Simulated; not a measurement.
## Two runs on LaBi

The cell is the one relaxed in the Materials Project (mp-22926), not relaxed further here; entries there can be hypothetical. The listed cell was then made from it by scaling, straining or moving an atom.

First run: DFT, r2SCAN, PAW with the program's default frozen-core files, scalar-relativistic.

Command: `dft run input.yaml --threads 1 --pin off --max-ram 2048MiB --backend cpu --events-out ev --progress --plain --runs-dir out` The run took 17 s on 1 thread of Arm Neoverse V1, with other jobs on the host.

```yaml
crystal:
  lattice:
    - [0.0, 3.3645859948, 3.3645859948]
    - [3.3645859948, 0.0, 3.3645859948]
    - [3.3645859948, 3.3645859948, 0.0]
  atoms:
    - { symbol: La, position: [0.5, 0.5, 0.5] }
    - { symbol: Bi, position: [0.0, 0.0, 0.0] }
kpoints:
  mp_grid: { grid: [11, 11, 11] }
scf:
  occupations: { method: fermi_dirac, width: 0.08 }
hamiltonian:
  xc: r2scan
  pseudopotentials: { kind: paw }
output:
  forces: true
  stress: true
  eigenvalues: true
  efg: { contact_densities: true }
```

Result: converged; pressure -1.44 GPa; no gap on the k mesh; 7 SCF iterations.

No spin–orbit coupling, which matters for the heavy atoms here.

The input is then changed:

```diff
@@ -14,4 +14,5 @@
   xc: r2scan
   pseudopotentials: { kind: paw }
+  dispersion: d3bjatm
 output:
   forces: true
```

**Question.** Predict the outcome of the changed run.

**Answer.** It converged; pressure -2.10 GPa; no gap on the k mesh; 7 SCF iterations.

The results part of its log:

```
SCF 1 converged in 7 iterations: F = -18678.690781 eV  dr2 = 3.96e-8
  greatest PAW one-centre occupation: 0.984 electrons in one spin orbital (limit 2), on the Bi atom at site 1 (counted from 0), in its partial waves of l = 2
SCF converged after 7 iterations
Free energy (F): -18678.690781 eV
Harris-Foulkes:  -18678.690781 eV  (|F-HF|=8.31e-9)
Internal energy: -18678.687589 eV  (E = F + TS)
E sigma→0 (E₀):  -18678.689185 eV
Entropy (-TS):   -0.003192 eV (-1.596 meV/atom)
Fermi energy:    9.444438 eV
--- Per-component energies (eV) ---
  E_band       = -181.457150
  E_kinetic    = 492.389042
  E_local      = -2015.932042  (includes V_loc(G=0)·N_el)
  E_nonlocal   = 652.834513
  E_hartree    = 672.583439
  E_xc         = -271.355374
  E_vxc        = -314.343083  (∫ρ·V_xc dr)
  E_paw        = -16127.729386  (= ΣΔE_a)
  E_vpaw       = -360.327660  (= ΣTr[D̂ρ^β])
  E_aug_tail   = -0.000317  (compensation charges beyond the density's cutoff)
  E_vtau       = 18.752827  (kinetic-family band-sum trace: ∫τ·v_τ [+ j·A + Jᵃ·Aᵃ] dr)
  E_ewald      = -2082.079164
  E_disp       = -0.342361  (pairwise vdW)
  E_core_change = 0.944060  (= ΣΔE_core)
  E_smearing   = -0.003192  (= −TS)
  E_closure    = -0.000000  (closes the sum)
  Σ components = -18678.690781   (vs F -18678.690781, Δ=0.00e0)
--- Forces (eV/Å), atoms counted from 1 ---
  atom   1  La     0.00000000    -0.00000000     0.00000000
  atom   2  Bi    -0.00000000    -0.00000000     0.00000000
  max |Σ_I F_I| component: 7.49e-30 eV/Å
--- Stress (GPa, compression-positive) ---
       -2.099063      -0.000000      -0.000000
        0.000000      -2.099063       0.000000
       -0.000000      -0.000000      -2.099063
  P = ⅓ Tr σ = -2.0991 GPa (-20.991 kbar)
--- PAW observables at the nuclei: V_zz in 10²¹ V/m², potentials from the cell's mean, atoms counted from 1 ---
  atom   1  La V_zz =    +0.000000   η = 0.0000   by run symmetry: forbidden
            electrostatic potential = -9873.292222 V   contact ρ = 2245793.287800 e/Å³
  atom   2  Bi V_zz =    -0.000000   η = 0.0000   by run symmetry: forbidden
            electrostatic potential = -17831.371492 V   contact ρ = 17898339.284348 e/Å³
--- Band table (eV; the first three rows and the last of 56) ---
  k-point 0: bands = ["-24.7857", "-12.9093", "-12.9093", "-12.8622", "-12.8622", "-12.8622", "-7.9676", "-7.9676", "-7.9676", "-1.3518", "9.5002", "9.5002", "9.5002", "10.7658", "10.7658", "10.7658", "11.2476"]
  k-point 1: bands = ["-24.7847", "-12.9106", "-12.9106", "-12.8622", "-12.8618", "-12.8618", "-7.9889", "-7.9652", "-7.9652", "-1.2861", "8.9934", "9.2236", "9.2236", "10.7800", "10.8490", "10.8490", "11.3208"]
  k-point 2: bands = ["-24.7822", "-12.9140", "-12.9140", "-12.8621", "-12.8608", "-12.8608", "-8.0448", "-7.9588", "-7.9588", "-1.1061", "8.0692", "8.7023", "8.7023", "10.7927", "11.0304", "11.0304", "11.4235"]
  k-point 55: bands = ["-24.7716", "-12.9178", "-12.9022", "-12.8602", "-12.8585", "-12.8528", "-8.0854", "-8.0846", "-8.0170", "-0.7395", "7.4328", "7.7760", "7.9253", "10.9806", "11.1651", "11.4070", "11.4188"]
```
